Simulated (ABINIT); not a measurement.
Input of an ABINIT 10.8.3 (patched build) run:

File run.abi:

```
# Datasets: ground state, then fixed potential
ndtset 2

# Pseudopotentials
pp_dirpath "./"
pseudos "Si.GGA_PBE-JTH.xml, O.GGA_PBE-JTH.xml"

# Structure
acell 4.9149661767 4.9149661768 5.43130114 Angstrom
rprim
     1.0000000000     0.0000000000     0.0000000000
    -0.5000000000     0.8660254038     0.0000000000
     0.0000000000     0.0000000000     1.0000000000
ntypat 2
znucl 14 8
natom 9
typat 1 1 1 2 2 2 2 2 2
xred
     0.4689114100     0.0000000000     0.3333333333
     0.0000000000     0.4689114100     0.6666666667
     0.5310885900     0.5310885900     0.0000000000
     0.8558288200     0.5866057100     0.8817756867
     0.7307768900     0.1441711800     0.5484423533
     0.4133942900     0.2692231100     0.2151090200
     0.1441711800     0.7307768900     0.4515576467
     0.5866057100     0.8558288200     0.1182243133
     0.2692231100     0.4133942900     0.7848909800

# Plane-wave basis
ecut 28.0
pawecutdg 50.0
pawovlp 30

# Exchange and correlation
ixc -497498
usekden 1
pawxcdev 0

# Bands and occupations
occopt 3
tsmear 0.05 eV

# SCF cycle
nstep 100

# Output
iomode 3
prtwf 0
prteig 0
prtebands 0
prtden1 1
prtkden1 1

# Dataset 1
kptopt1 1
ngkpt1 4 4 3
nshiftk1 1
shiftk1 0.0 0.0 0.0
nband1 30
tolvrs1 1.0e-7

# Dataset 2: bands along G-M-K-G-A-L-H-A
iscf2 -2
getden2 1
getkden2 1
nband2 36
nbdbuf2 4
tolwfr2 1.0e-11
kptopt2 -7
ndivsm2 5
prteig2 1
kptbounds2
     0.0000000000     0.0000000000     0.0000000000
     0.5000000000     0.0000000000     0.0000000000
     0.3333333333     0.3333333333     0.0000000000
     0.0000000000     0.0000000000     0.0000000000
     0.0000000000     0.0000000000     0.5000000000
     0.5000000000     0.0000000000     0.5000000000
     0.3333333333     0.3333333333     0.5000000000
     0.0000000000     0.0000000000     0.5000000000
```

Potentials or basis: JTH PAW PBE v2.0.

Run with:

```sh
$ abinit run.abi > log 2>&1
```

Task: Estimate the largest force.

Result: 0.134 eV/Å.

Task: What does it give for the band gap on the k mesh?

Result: 6.62 eV, indirect (least direct gap 6.90 eV).

Task: What does it give for the pressure?

Result: -2.4 GPa.

Stress tensor (GPa, compression positive):
```
-2.29  0.00  0.00
 0.00 -2.29  0.00
 0.00  0.00 -2.65
```

Caveat: the PAW data sets were made with another functional, which shifts forces and pressure a little; the atomic spheres overlap. r2SCAN opens gaps a little over a GGA but as a rule still falls short of measured ones.

Cost: the r2SCAN band structure behind this (9 atoms in its input) took 38 min of wall time on one thread of Arm Neoverse V2. The host was shared with other jobs.
